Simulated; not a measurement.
# CdO2 (P1): convergence with k mesh

Aim: find how far k mesh must go before the results for CdO2 settle, at r2SCAN. This setting moves, with any that are tied to it; all else stays.

All numbers are computed with an electronic-structure code; they aren't measurements. Logs are shortened: lines on timing, memory, paths and dates and some standing lists are left out, and cuts for length are marked.

## (1) The cell of the first run

The typed cell holds 6 atoms: a = 6.542 Å, b = 6.542 Å, c = 3.652 Å, α = 106.12°, β = 106.12°, γ = 130.97°.

The cell comes from a database or a generator and needn't be the stable form of this composition.

The cell isn't the ideal one: atoms moved at random, drawn with an rms of 0.05 Å.

## (2) With k mesh 2 × 2 × 3

The input, input.yaml:

```yaml
crystal:
  lattice:
    - [2.71467, -5.952317, 0.0]
    - [2.71467, 5.952317, 0.0]
    - [-2.44315, 0.0, 2.714908]
  atoms:
    - { symbol: Cd, position: [0.115062, 0.823462, 0.945122] }
    - { symbol: Cd, position: [0.817558, 0.11239, 0.944737] }
    - { symbol: O, position: [0.22665, 0.69897, 0.423333] }
    - { symbol: O, position: [0.685891, 0.207789, 0.403531] }
    - { symbol: O, position: [0.655714, 0.660227, 0.810724] }
    - { symbol: O, position: [0.032656, 0.030735, 0.630213] }
hamiltonian:
  xc: r2scan
  pseudopotentials: { kind: paw }
kpoints:
  mp_grid: { grid: [2, 2, 3] }
scf:
  occupations: { method: gaussian, width: 0.05 }
output:
  forces: true
  stress: true
  eigenvalues: true
```

Potentials or basis: built-in PAW.

Command:

```bash
> dft run input.yaml --threads 2 --pin off --max-ram 5632MiB --backend cpu --events-out ev --progress --plain --runs-dir out
```

Log:

```text
Warning: RAYON_NUM_THREADS=2 ignored (pool sized by the plan → 2); use --threads N
Engine: dft, x86_64-unknown-linux-gnu
Pseudopotentials: kind: paw
Pseudopotential: Cd, paw, valence charge 20, recommended cutoff 500 eV (meta_gga), Cd.paw
Pseudopotential: O, paw, valence charge 6, recommended cutoff 500 eV (meta_gga), O.paw
Functional definition: r2SCAN
  parameter k0 = 0.174
  parameter k1 = 0.065
  parameter a1 = 4.9479
  exchange = r2scan_x(k0 = k0, k1 = k1, a1 = a1)
  correlation = r2scan_c
Crystal: 6 atoms, lattice volume = 87.738 Å³
Basis set: ecut = 500 eV, 2217 PW (Γ), exchange–correlation on 192×192×108 points (64 copies of the dense FFT grid, shifted against one another)
Bands: 39, of which v1, the nominal top of the filled ones, is band 32 counted from 1 (31 counted from 0)
Symmetry: 1 space group operations
Space group: P1 (ITA 1), of the structure as read, at distance tolerance 4.4e-5 Å
k-points: 8 of 12 (time reversal used)
Non-local potential: Cd, projectors of the file, l = 0: 3, l = 1: 2, l = 2: 2, l = 3: 1
Non-local potential: O, projectors of the file, l = 0: 2, l = 1: 2, l = 2: 1
PAW form: soft (Blöchl's): semilocal exchange-correlation on the pseudo side does not see the compensation charge
PAW frozen core: Cd, regenerated for the run's functional (the file was generated under x = pbe(κ = 0.804, μ = 0.2195149727645171), c = pbe(β = 0.06672455060314922))
PAW frozen core: O, regenerated for the run's functional (the file was generated under x = pbe(κ = 0.804, μ = 0.2195149727645171), c = pbe(β = 0.06672455060314922))
PAW one-centre angular grid: Cd, 590 points (default); XC on 160 Gauss nodes
PAW one-centre angular grid: O, 302 points (default); XC on 160 Gauss nodes
Initial density: superposition of atomic densities (neutral atoms: chi_scale 0, normalization atom), corrected by the library's trained network
Initial wavefunctions: pseudopotential atomic-orbital guess
Functional: x = r2scan, c = r2scan; τ floored in thin density (d = 2e-4 eV/Å³)
SCF iter   1: F=—  HF=-18799.786603 eV  |F-HF|=—  |Δ(HF+E_count)|=         —  Δρ=3.82e-2  dr2=1.82e0  dr2_τ=1.94e-1  ethr=1.77e-3  ⟨swp⟩=5.9  Hψ=1136  notcnv=0  defer=1
preconditioner: auto → LDOS  [metal: Δε(μ)=0.018 eV  Ē_g=12.757 eV  σ=0.050 eV  W_gap=0.19  n_scr=32 (ndim 8)  ℏωp=27.5 eV  f_vac=0.132  D(μ)=17.14/eV (n_scr^D=310)  β→1.0]
SCF iter   2: F=—  HF=-18799.790137 eV  |F-HF|=—  |Δ(HF+E_count)|=   3.53e-3  Δρ=3.09e-2  dr2=6.13e-1  dr2_τ=1.08e-1  ethr=1.77e-3  ⟨swp⟩=2.0  Hψ=411  notcnv=0  defer=13
SCF iter   3: F=—  HF=-18799.777686 eV  |F-HF|=—  |Δ(HF+E_count)|=   1.25e-2  Δρ=6.77e-3  dr2=5.11e-2  dr2_τ=1.87e-3  ethr=9.57e-4  ⟨swp⟩=2.0  Hψ=329  notcnv=0  defer=13
SCF iter   4: F=—  HF=-18799.777589 eV  |F-HF|=—  |Δ(HF+E_count)|=   9.74e-5  Δρ=2.58e-3  dr2=5.97e-3  dr2_τ=1.87e-4  ethr=7.98e-5  ⟨swp⟩=1.0  Hψ=309  notcnv=0  defer=13
SCF iter   5: F=—  HF=-18799.777478 eV  |F-HF|=—  |Δ(HF+E_count)|=   1.10e-4  Δρ=1.84e-3  dr2=3.17e-3  dr2_τ=7.46e-5  ethr=9.34e-6  ⟨swp⟩=1.0  Hψ=299  notcnv=0  defer=13
SCF iter   6: F=—  HF=-18799.777116 eV  |F-HF|=—  |Δ(HF+E_count)|=   3.62e-4  Δρ=1.48e-3  dr2=2.12e-3  dr2_τ=6.53e-5  ethr=4.96e-6  ⟨swp⟩=1.0  Hψ=299  notcnv=0  defer=13
SCF iter   7: F=—  HF=-18799.776808 eV  |F-HF|=—  |Δ(HF+E_count)|=   3.09e-4  Δρ=3.37e-4  dr2=1.17e-4  dr2_τ=7.46e-6  ethr=3.31e-6  ⟨swp⟩=1.8  Hψ=404  notcnv=0  defer=13
SCF iter   8: F=—  HF=-18799.776793 eV  |F-HF|=—  |Δ(HF+E_count)|=   1.42e-5  Δρ=1.79e-4  dr2=2.00e-5  dr2_τ=1.21e-6  ethr=1.82e-7  ⟨swp⟩=2.1  Hψ=447  notcnv=0  defer=13
SCF iter   9: F=—  HF=-18799.776819 eV  |F-HF|=—  |Δ(HF+E_count)|=   2.55e-5  Δρ=5.74e-5  dr2=4.35e-6  dr2_τ=2.23e-7  ethr=3.12e-8  ⟨swp⟩=2.1  Hψ=491  notcnv=0  defer=13
SCF iter  10: F=—  HF=-18799.776819 eV  |F-HF|=—  |Δ(HF+E_count)|=   6.80e-8  Δρ=2.67e-5  dr2=9.54e-7  dr2_τ=1.87e-8  ethr=6.79e-9  ⟨swp⟩=1.0  Hψ=299  notcnv=0  defer=13
SCF iter  11: F=—  HF=-18799.776819 eV  |F-HF|=—  |Δ(HF+E_count)|=   7.00e-8  Δρ=1.94e-5  dr2=4.84e-7  dr2_τ=8.06e-9  ethr=1.49e-9  ⟨swp⟩=1.0  Hψ=299  notcnv=0  defer=13
SCF iter  12: F=—  HF=-18799.776819 eV  |F-HF|=—  |Δ(HF+E_count)|=   7.03e-8  Δρ=1.27e-5  dr2=1.73e-7  dr2_τ=5.34e-9  ethr=7.56e-10  ⟨swp⟩=1.0  Hψ=299  notcnv=0  defer=13
SCF iter  13: F=-18799.776819 eV  HF=-18799.776819 eV  |F-HF|=5.81e-9  |Δ(HF+E_count)|=   2.31e-8  Δρ=3.93e-6  dr2=1.00e-8  dr2_τ=5.01e-10  ethr=1.56e-10  ⟨swp⟩=8.8  Hψ=1072  notcnv=0
SCF 1 converged in 13 iterations: F = -18799.776819 eV  dr2 = 1.00e-8
SCF converged after 13 iterations
Free energy (F): -18799.776819 eV
Harris-Foulkes:  -18799.776819 eV  (|F-HF|=5.81e-9)
Internal energy: -18799.753878 eV  (E = F + TS)
E sigma→0 (E₀):  -18799.765348 eV
Entropy (-TS):   -0.022941 eV (-3.823 meV/atom)
Fermi energy:    6.037739 eV
--- Per-component energies (eV) ---
  E_band       = -1087.177561
  E_kinetic    = 1691.254286
  E_local      = -8574.213610  (includes V_loc(G=0)·N_el)
  E_nonlocal   = 264.644364
  E_hartree    = 3818.214467
  E_xc         = -620.753029
  E_vxc        = -901.765992  (∫ρ·V_xc dr)
  E_paw        = -8848.410928  (= ΣΔE_a)
  E_vpaw       = -1265.383765  (= ΣTr[D̂ρ^β])
  E_aug_tail   = 0.003856  (compensation charges beyond the density's cutoff)
  E_vtau       = 61.857954  (kinetic-family band-sum trace: ∫τ·v_τ [+ j·A + Jᵃ·Aᵃ] dr)
  E_ewald      = -6529.235980
  E_core_change = -1.257305  (= ΣΔE_core)
  E_smearing   = -0.022941  (= −TS)
  E_closure    = 0.000000  (closes the sum)
  Σ components = -18799.776819   (vs F -18799.776819, Δ=0.00e0)
--- Forces (eV/Å), atoms counted from 1 ---
  atom   1  Cd    -0.29036074    -0.40153606     0.06411886
  atom   2  Cd     0.30262096     0.31617709     0.08446042
  atom   3  O     -0.16322770     0.31064760    -0.58799759
  atom   4  O      0.05878148    -0.06327729     0.05974706
  atom   5  O     -0.07162072    -0.28236039     1.87680124
  atom   6  O      0.16384573     0.12034861    -1.49713224
  max |Σ_I F_I| component: 3.90e-5 eV/Å
--- Stress (GPa, compression-positive) ---
       -6.358841      -0.146794      -1.918527
       -0.146797      -4.961650      -0.016389
       -1.918511      -0.016398     -10.732607
  P = ⅓ Tr σ = -7.3510 GPa (-73.510 kbar)
--- Band table (eV; the first three rows and the last of 8) ---
  k-point 0: bands = ["-96.8626", "-96.8148", "-57.0596", "-57.0253", "-57.0077", "-57.0055", "-56.9792", "-56.9641", "-12.4726", "-11.8929", "-10.8688", "-10.7263", "-1.0838", "-0.9212", "-0.8188", "-0.5891", "-0.5758", "-0.3636", "-0.3267", "-0.2074", "-0.1392", "0.0517", "1.8652", "3.4362", "3.5224", "4.0309", "4.1021", "4.9699", "5.3863", "5.8459", "5.8917", "5.9869", "6.1300", "6.3938", "9.3993", "14.1403", "15.1326", "16.3229", "17.1369"]
  k-point 1: bands = ["-96.8625", "-96.8147", "-57.0600", "-57.0264", "-57.0078", "-57.0060", "-56.9802", "-56.9644", "-11.9457", "-11.5489", "-11.2347", "-11.1404", "-0.8179", "-0.7573", "-0.6442", "-0.5751", "-0.4159", "-0.2934", "-0.1976", "-0.1791", "-0.0502", "-0.0062", "2.3152", "2.6724", "3.1831", "3.1955", "3.5431", "4.5397", "4.7729", "5.1619", "5.9859", "6.0765", "6.1230", "6.3800", "12.3903", "13.9500", "15.2981", "16.4796", "17.4766"]
  k-point 2: bands = ["-96.8626", "-96.8148", "-57.0599", "-57.0254", "-57.0079", "-57.0055", "-56.9793", "-56.9642", "-12.2267", "-11.4857", "-11.3594", "-10.9050", "-0.9082", "-0.8209", "-0.7236", "-0.6072", "-0.4248", "-0.2761", "-0.2284", "-0.1641", "-0.0873", "0.0426", "2.2826", "3.1510", "3.5796", "4.1141", "4.1803", "4.4809", "4.5752", "5.0341", "5.1977", "5.5719", "5.9991", "6.0563", "12.2752", "13.4084", "14.8296", "15.3380", "18.4101"]
  k-point 7: bands = ["-96.8625", "-96.8147", "-57.0600", "-57.0264", "-57.0071", "-57.0067", "-56.9802", "-56.9644", "-11.9322", "-11.5468", "-11.2483", "-11.1441", "-0.8436", "-0.8090", "-0.6449", "-0.6163", "-0.3942", "-0.3646", "-0.2144", "-0.1398", "-0.0438", "0.1337", "2.2128", "2.7913", "3.2109", "3.3727", "3.7230", "4.1021", "4.4451", "5.5806", "5.8872", "6.0877", "6.2887", "6.3383", "13.0122", "13.3167", "14.9688", "16.2099", "16.3610"]
```

It took 5.5 s on 2 threads of Intel Xeon Platinum 8488C (Sapphire Rapids), shared host; peak memory 0.63 GiB.

Results:

```yaml
Free_energy: -18799.7768 eV
Pressure: -7.4 GPa
Largest_force: 1.899 eV/Å
Band_gap_on_the_k_mesh: none (metal or under the smearing width)
```

## (3) With k mesh 3 × 3 × 4

input.yaml: that of step 2 with these lines changed.

```diff
@@ -16,3 +16,3 @@
 kpoints:
-  mp_grid: { grid: [2, 2, 3] }
+  mp_grid: { grid: [3, 3, 4] }
 scf:
```

Potentials or basis: built-in PAW.

Command:

```bash
> dft run input.yaml --threads 2 --pin off --max-ram 5632MiB --backend cpu --events-out ev --progress --plain --runs-dir out
```

Wall time 7 s (2 threads of Intel Xeon Platinum 8488C (Sapphire Rapids), shared host); peak memory 0.65 GiB.

Results:

- Free energy: -18799.8125 eV
- Pressure: -7.5 GPa
- Largest force: 2.082 eV/Å
- Band gap on the k mesh: none (metal or under the smearing width)

## (4) With k mesh 3 × 3 × 5

input.yaml: that of step 3 with these lines changed.

```diff
@@ -16,3 +16,3 @@
 kpoints:
-  mp_grid: { grid: [3, 3, 4] }
+  mp_grid: { grid: [3, 3, 5] }
 scf:
```

Command:

```bash
> dft run input.yaml --threads 2 --pin off --max-ram 5632MiB --backend cpu --events-out ev --progress --plain --runs-dir out
```

Run time: 7.8 s. Hardware: 2 threads of Intel Xeon Platinum 8488C (Sapphire Rapids), shared host; peak memory 0.65 GiB.

What came out:

| Item | Value |
| --- | --- |
| Free energy | -18799.8112 eV |
| Pressure | -7.6 GPa |
| Largest force | 2.086 eV/Å |
| Band gap on the k mesh | none (metal or under the smearing width) |

## (5) With k mesh 4 × 4 × 6

input.yaml: that of step 4 with these lines changed.

```diff
@@ -16,3 +16,3 @@
 kpoints:
-  mp_grid: { grid: [3, 3, 5] }
+  mp_grid: { grid: [4, 4, 6] }
 scf:
```

Command:

```bash
> dft run input.yaml --threads 2 --pin off --max-ram 5632MiB --backend cpu --events-out ev --progress --plain --runs-dir out
```

It took 13 s on 2 threads of Intel Xeon Platinum 8488C (Sapphire Rapids), shared host; peak memory 0.69 GiB.

Results:

| Property | Result |
| --- | --- |
| Free energy | -18799.7916 eV |
| Pressure | -7.5 GPa |
| Largest force | 2.112 eV/Å |
| Band gap on the k mesh | none (metal or under the smearing width) |

## (6) With k mesh 5 × 5 × 7

input.yaml: that of step 5 with these lines changed.

```diff
@@ -16,3 +16,3 @@
 kpoints:
-  mp_grid: { grid: [4, 4, 6] }
+  mp_grid: { grid: [5, 5, 7] }
 scf:
```

Potentials or basis: built-in PAW.

Command:

```bash
> dft run input.yaml --threads 2 --pin off --max-ram 5632MiB --backend cpu --events-out ev --progress --plain --runs-dir out
```

It took 23 s on 2 threads of Intel Xeon Platinum 8488C (Sapphire Rapids), shared host; peak memory 0.76 GiB.

The run converged. Its results:

```yaml
Free_energy: -18799.8018 eV
Pressure: -7.4 GPa
Largest_force: 2.111 eV/Å
Band_gap_on_the_k_mesh: none (metal or under the smearing width)
```

## (7) With k mesh 6 × 6 × 9

input.yaml: that of step 6 with these lines changed.

```diff
@@ -16,3 +16,3 @@
 kpoints:
-  mp_grid: { grid: [5, 5, 7] }
+  mp_grid: { grid: [6, 6, 9] }
 scf:
```

Command:

```bash
> dft run input.yaml --threads 2 --pin off --max-ram 5632MiB --backend cpu --events-out ev --progress --plain --runs-dir out
```

Run time: 35 s. Hardware: 2 threads of Intel Xeon Platinum 8488C (Sapphire Rapids), shared host; peak memory 0.93 GiB.

The run converged. Its results:

| Property | Result |
| --- | --- |
| Free energy | -18799.8048 eV |
| Pressure | -7.4 GPa |
| Largest force | 2.143 eV/Å |
| Band gap on the k mesh | none (metal or under the smearing width) |

## (8) With k mesh 8 × 8 × 11

input.yaml: that of step 7 with these lines changed.

```diff
@@ -16,3 +16,3 @@
 kpoints:
-  mp_grid: { grid: [6, 6, 9] }
+  mp_grid: { grid: [8, 8, 11] }
 scf:
```

Command:

```bash
> dft run input.yaml --threads 2 --pin off --max-ram 5632MiB --backend cpu --events-out ev --progress --plain --runs-dir out
```

Wall time 80 s (2 threads of Intel Xeon Platinum 8488C (Sapphire Rapids), shared host); peak memory 1.4 GiB.

Results (log left out):

| Property | Result |
| --- | --- |
| Free energy | -18799.8039 eV |
| Pressure | -7.4 GPa |
| Largest force | 2.143 eV/Å |
| Band gap on the k mesh | none (metal or under the smearing width) |

## (9) With k mesh 10 × 10 × 13

input.yaml: that of step 8 with these lines changed.

```diff
@@ -16,3 +16,3 @@
 kpoints:
-  mp_grid: { grid: [8, 8, 11] }
+  mp_grid: { grid: [10, 10, 13] }
 scf:
```

Potentials or basis: built-in PAW.

Command:

```bash
> dft run input.yaml --threads 2 --pin off --max-ram 5632MiB --backend cpu --events-out ev --progress --plain --runs-dir out
```

It took 2.1 min on 2 threads of Intel Xeon Platinum 8488C (Sapphire Rapids), shared host; peak memory 2.1 GiB.

Results (log left out):

- Free energy: -18799.8045 eV
- Pressure: -7.4 GPa
- Largest force: 2.142 eV/Å
- Band gap on the k mesh: none (metal or under the smearing width)

## (10) With k mesh 11 × 11 × 16

input.yaml: that of step 9 with these lines changed.

```diff
@@ -16,3 +16,3 @@
 kpoints:
-  mp_grid: { grid: [10, 10, 13] }
+  mp_grid: { grid: [11, 11, 16] }
 scf:
```

Command:

```bash
> dft run input.yaml --threads 2 --pin off --max-ram 5632MiB --backend cpu --events-out ev --progress --plain --runs-dir out
```

Run time: 3.1 min. Hardware: 2 threads of Intel Xeon Platinum 8488C (Sapphire Rapids), shared host; peak memory 2.9 GiB.

Results (log left out):

```
Free energy            : -18799.8043 eV
Pressure               : -7.4 GPa
Largest force          : 2.144 eV/Å
Band gap on the k mesh : none (metal or under the smearing width)
```

## (11) Summary

```csv
k mesh,"energy less the tightest run, at zero smearing (meV/atom)",pressure (GPa),largest force (eV/Å),SCF cycles,CPU time (s),peak memory (GiB)
2 × 2 × 3,5.48,-7.35,1.899,13,11,0.63
3 × 3 × 4,-1.27,-7.51,2.082,10,14,0.65
3 × 3 × 5,-1.27,-7.56,2.086,10,15,0.65
4 × 4 × 6,2.19,-7.52,2.112,9,26,0.69
5 × 5 × 7,0.51,-7.41,2.111,10,45,0.76
6 × 6 × 9,-0.08,-7.44,2.143,9,69,0.93
8 × 8 × 11,0.12,-7.42,2.143,10,160,1.4
10 × 10 × 13,-0.05,-7.43,2.142,9,250,2.1
11 × 11 × 16,0.00,-7.43,2.144,9,380,2.9
```

Against the tightest run, the energy stays within 1 meV/atom from 5 × 5 × 7 on; the pressure stays within 0.1 GPa from 4 × 4 × 6 on; the largest force stays within 0.005 eV/Å from 6 × 6 × 9 on. Meshes of other sizes hit other points, so gaps and Fermi surfaces needn't settle smoothly. The tightest run that finished is the yardstick and may itself not be fully converged.

Caveats: the PAW data sets come from PBE, with cores solved anew for the run's functional, which leaves a small shift of forces and pressure.
